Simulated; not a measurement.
## Computed properties of Rb3PtH5 (P4/mbm)

All numbers come from an electronic-structure code. No magnetic order and no zero-point or thermal motion.

Structure: an 18-atom cell of Rb3PtH5 (P4/mbm) from a materials database, at its r2SCAN minimum. Rb is surrounded by 2 H at 2.97 Å; Rb is surrounded by 8 H at 2.83–2.96 Å; H is surrounded by 6 Rb at 2.83–2.97 Å; H is surrounded by 1 Pt at 1.65 Å and 3 Rb at 2.91–2.96 Å; Pt is surrounded by 4 H at 1.65 Å.

Space group P4/mbm (No. 127). a = 7.738 Å, b = 7.738 Å, c = 5.947 Å, α = 90.00°, β = 90.00°, γ = 90.00°
```tsv
atom	site	symmetry	x	y	z
Rb	2a	4/m..	0.5000	0.5000	0.0000
Rb	4h	m.2m	0.1845	0.6845	0.5000
H	2b	4/m..	0.5000	0.5000	0.5000
H	8k	..m	0.6076	0.1076	0.8062
Pt	2d	m.mm	0.5000	0.0000	0.0000
```

Relaxed lattice by functional, symmetry kept:

| functional | k mesh | a (Å) | c (Å) | volume (Å³/atom) |
| --- | --- | --- | --- | --- |
| PBE | 4×4×4 | 7.853 | 6.017 | 20.62 |
| r2SCAN | 4×4×4 | 7.738 | 5.947 | 19.78 |

Band edges at fixed r2SCAN geometry:
```json
{"level": "PBE", "k mesh": "4×4×4", "gap (eV)": "2.67", "kind": "indirect", "edges": "Z → M–Γ (0.30)", "least direct gap (eV)": "3.12"}
{"level": "PBE+SOC", "k mesh": "4×4×4", "gap (eV)": "2.65", "kind": "indirect", "edges": "Z → (0.344, 0.349, 0)", "least direct gap (eV)": "3.06"}
{"level": "r2SCAN", "k mesh": "4×4×4", "gap (eV)": "3.02", "kind": "indirect", "edges": "Z → (0.344, 0.349, 0)", "least direct gap (eV)": "3.51"}
{"level": "HSE06", "k mesh": "2×2×4", "gap (eV)": "3.68", "kind": "indirect", "edges": "Z → (0.344, 0.349, 0)", "least direct gap (eV)": "4.20"}
{"level": "PBE0", "k mesh": "2×2×4", "gap (eV)": "4.40", "kind": "indirect", "edges": "Z → (0.344, 0.349, 0)", "least direct gap (eV)": "4.93"}
```
PBE: smearing of 0.02 eV; the others have fixed occupations.
Wave cutoffs: 420 eV, 500 eV (r2SCAN).
Points off the special ones are mesh points or PBE's searched band edges, reused at the other levels.

The HSE06 gap is indirect, 3.68 eV (Z to k = (0.344, 0.349, 0)), below the direct gap of 4.20 eV at Z. Spin-orbit coupling changes the PBE gap by -0.02 eV, to 2.65 eV.

r2SCAN covers 35 % of the step from PBE to HSE06. Spin-orbit coupling moves the least or the direct gap by up to 0.05 eV, so it is at the margin where a tenth of an eV counts. Among these functionals the gap stays indirect.

r2SCAN (ground state on 4×4×4): The electronic dielectric tensor ε∞ is 2.96 along x and y, 3.11 along z. Born charges, averaged over directions: Rb +1.10 to +1.15, H -1.02 to -0.39, Pt -0.76 e. The program notes that the ground state's band table doesn't vouch for all the bands that the response reads.

Only the levels marked +SOC include spin-orbit coupling.

Coordinates of k points refer to the reciprocal vectors of the primitive cell of the runs.

The meshes of the hybrids are coarse, so their gaps aren't converged to the digits shown.

Time and hardware: 8 timed runs behind this (inputs of 18 atoms) needed 22 s to 2.4 min of wall time each (median 53 s), on one NVIDIA H100 GPU, with 4 threads of AMD EPYC 7R13 (Zen 3). Among them: r2SCAN single point, 42 s; PBE band structure, 43 s; PBE0 single point, 52 s; r2SCAN relaxation, 54 s; PBE relaxation, 73 s; HSE06 single point, 2.4 min. The times give a sense of scale, and aren't a controlled comparison. The hosts were shared, so the times are rough. The program was a development build.
